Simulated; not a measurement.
Sr2HN (R-3m) from a database of computed structures, relaxed with r2SCAN. The symmetry is R-3m (No. 166, trigonal); a = 3.806 Å, c = 18.934 Å in the conventional setting, 19.79 Å³ an atom. Around Sr lie 3 N at 2.58 Å and 3 H at 2.84 Å; around H lie 6 Sr at 2.84 Å; around N lie 6 Sr at 2.58 Å.

The axes x, y and z are those of this cell:
```
CELL_PARAMETERS angstrom
1.90284 1.09860 6.31133
-1.90284 1.09860 6.31133
0.00000 -2.19721 6.31133
ATOMIC_POSITIONS crystal
Sr 0.76152 0.76152 0.76152
Sr 0.23848 0.23848 0.23848
H 0.00000 0.00000 0.00000
N 0.50000 0.50000 0.50000
```

Unstrained: With PBE the valence top lies at k = (0.719, 0.281, 1/2) and the conduction bottom at L, 1.836 eV higher; the smallest vertical gap, at L, is 1.846 eV. Least and direct gap differ so little that the kind isn't settled. The r2SCAN gap is indirect, 2.114 eV (k = (0.281, -1/2, -0.281) to L), below the direct gap of 2.121 eV at L. Least and direct gap differ so little that the kind isn't settled. The HSE06 gap is indirect, 2.720 eV (k = (0.281, -1/2, -0.281) to L), below the direct gap of 2.720 eV at L. Least and direct gap differ so little that the kind isn't settled. Meshes: PBE 8×8×8, r2SCAN 8×8×8, HSE06 6×6×6. Strains are changes of length per length. After each strain the atoms were relaxed again with r2SCAN within the symmetry that the strain leaves, so tilts or polar shifts that break it weren't tested; points keep the names that they have in the unstrained zone. (Simulation; spin polarisation is off.)

(1) Estimate what uniaxial +2.93 % along x, other directions held does to the gap.

(2) For epitaxial +3.2 % in the xy plane, how far does the free direction move, and what happens to the gap?

## Answers

(1) r2SCAN: the gap goes from 2.114 to 2.092 eV (-0.022 eV); least and direct gap lie within 0.04 eV, so its kind isn't settled. HSE06: the gap goes from 2.720 to 2.682 eV (-0.038 eV); least and direct gap lie within 0.04 eV, so its kind isn't settled. The r2SCAN energy rises by 5.5 meV an atom.

(2) The normal strain at zero normal stress is -1.96 %, 0.61 of the in-plane strain with the sign turned. r2SCAN: the gap goes from 2.114 to 2.144 eV (+0.030 eV); the edges go from (0.281, -1/2, -0.281) → L to F → L.

Where an edge lies off the special points, it is a point of the mesh or the k point where a search put PBE's edge or least direct gap, reused for the other functionals, whose own edges may lie a little apart.

Coordinates of k points refer to the reciprocal vectors of the primitive cell of the runs.

Run times: 9 timed runs behind this (inputs of 4 atoms) needed 4.8 s to 3.4 min of wall time each (median 17 s), on 2 to 4 threads of Arm Neoverse N1 or Arm Neoverse V1. Among them: PBE band structure, 4.8 s on 2 threads; r2SCAN single point (3 runs), 8.8 to 17 s each on 2 to 4 threads; PBE relaxation, 15 s on 2 threads; r2SCAN relaxation, 29 s on 2 threads; HSE06 single point (2 runs), 2.9 to 3.4 min each on 2 to 4 threads. Launch command of the longest: `dft run input.yaml --threads 4 --pin off --max-ram 3686MiB --backend cpu --events-out ev --progress --plain --runs-dir out`. Each time covers all that its run computed. The hosts were shared, and the program was a development build.
